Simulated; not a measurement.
**Gd2Mo2C3 (C2/m): zero-pressure volume and bulk modulus with LDA**

An exercise on one series of results from a longer session: the logs are not shown, and one member is left open.

Computed with an electronic-structure code (DFT LDA with U = 6 eV on Gd 4f, scalar-relativistic, plane waves, PAW, unless a step's input says otherwise).

4 further runs of the same task are left out: 2 that didn't finish, 2 set aside as unsound or not needed. Runs told in other sessions of the task aren't counted.

## Starting point

It takes space group C2/m (No. 12, monoclinic). The conventional cell has a = 11.880 Å, b = 3.361 Å, c = 5.758 Å, α = 90.00°, β = 113.40°, γ = 90.00°. Gd (site symmetry m) has 5 C at 2.47 to 2.57 Å in its first shell of neighbours. Mo (site symmetry m) has 4 C at 2.06 to 2.15 Å in its first shell of neighbours. C (site symmetry m) is surrounded by 3 Mo at 2.10 to 2.15 Å and 3 Gd at 2.47 to 2.57 Å. Around C (site symmetry 2/m) lie 2 Mo at 2.06 Å and 4 Gd at 2.57 Å.

Coordinates:

```xyz
7
Lattice="5.9401 -1.6803 -0.0141 5.9401 1.6803 -0.0141 -2.2736 0.0000 5.2896" Properties=species:S:1:pos:R:3 pbc="T T T"
Gd    4.2410    0.0000    0.9433
Gd    5.3656    0.0000    4.3181
Mo    1.1428    0.0000    1.7129
Mo    8.4637    0.0000    3.5485
C     1.3055    0.0000    3.8574
C     8.3010    0.0000    1.4040
C     0.0000    0.0000    0.0000
```

At PBE+U (U_eff = 6 eV on Gd 4f), an earlier run found 1.99 GPa for this cell of 15.070 Å³/atom (8×8×4 mesh), metallic, spin moments in the atoms' spheres Gd 6.94, -6.94 μB. The large moments point both ways and cancel.

The first run:

input.yaml reads:

```yaml
crystal:
  lattice:
    - [5.9400590526, -1.6803362165, -0.0141205745]
    - [5.9400590526, 1.6803362165, -0.0141205745]
    - [-2.2735805075, 0.0, 5.289633138]
  atoms:
    - { symbol: Gd, position: [0.3915093044, 0.3915093044, 0.1804232783], spin: 7.64 }
    - { symbol: Gd, position: [0.6084907382, 0.6084907382, 0.8195767917], spin: -7.64 }
    - { symbol: Mo, position: [0.1583255299, 0.1583255299, 0.3246585993] }
    - { symbol: Mo, position: [0.8416744237, 0.8416744237, 0.675341352] }
    - { symbol: C, position: [0.2497069381, 0.2497069381, 0.7305685623] }
    - { symbol: C, position: [0.7502930697, 0.7502930697, 0.2694314491] }
    - { symbol: C, position: [-3.9e-09, -3.9e-09, -3.27e-08] }
basis:
  ecutwfc: 420
  ecutrho_ratio: 4
kpoints:
  mp_grid: { grid: [8, 8, 4] }
hamiltonian:
  xc: lda
  hubbard: { sites: [{ species: Gd, l: f, u_eff: 6.0 }] }
scf:
  occupations: { method: gaussian, width: 0.05 }
  lower_state_search: "off"
output:
  forces: true
  stress: true
  eigenvalues: true
  populations: true
magnetization:
  spin_polarized: true
relax:
  f_tol: 0.02
  max_steps: 40
  cell: { stress_tol: 0.2, fix: [volume] }
checkpoint:
  read: start.run
  write: ck
  compress: false
  write_wavefunctions: false
  write_every: 100000
```

start.run holds the state of a PBE+U run on this cell.

On the command line:

```
> dft run input.yaml --threads 8 --pin off --max-ram 12288MiB --backend cpu --events-out ev --progress --plain --runs-dir out
```

Among the steps run: At the given cell; Stepping to 14.450 Å³/atom; Stepping to 14.477 Å³/atom; Volume × 0.98 of the new zero; Volume × 1.02 of the new zero; Volume × 0.96 of the new zero; Volume × 1.04 of the new zero.

One table of the session follows, with a row left open; its other results are not shown here.

It belongs to the step «Energy and pressure against volume». 

| volume (Å³/atom) | energy (meV/atom) | pressure (GPa) |
| --- | --- | --- |
| 13.898 | 12.98 | 7.45 |
| 14.188 | 3.13 | 3.53 |
| 14.477 | 0.00 | -0.01 |
| 14.767 | ? | ? |
| 15.056 | 11.27 | -6.04 |

Q: Estimate the row for volume (Å³/atom) = 14.767 from the others.

Worked estimate for «energy (meV/atom)». A straight line through the neighbours (14.477, 0.00) and (15.056, 11.27) gives 0.00 + (11.27 − 0.00) × (14.767 − 14.477) / (15.056 − 14.477) = 5.64; a parabola fitted to 3 rows on both sides gives 2.72.

The run gave: energy (meV/atom): 2.91; pressure (GPa): -3.17. In «energy (meV/atom)» the line misses by +2.73 and the parabola by -0.19.

Limits of these values: Warnings in the runs' records: filled band counts differ across k points.

Wall-clock times with 7 atoms in the input, where recorded: PBE+U fixed-volume relaxation, 52 s; LDA+U fixed-volume relaxation (7 runs), 52 to 96 s each. They ran on 8 threads of Arm Neoverse V2. This isn't a like-for-like benchmark. The hosts were shared with other jobs. The program was a development build.
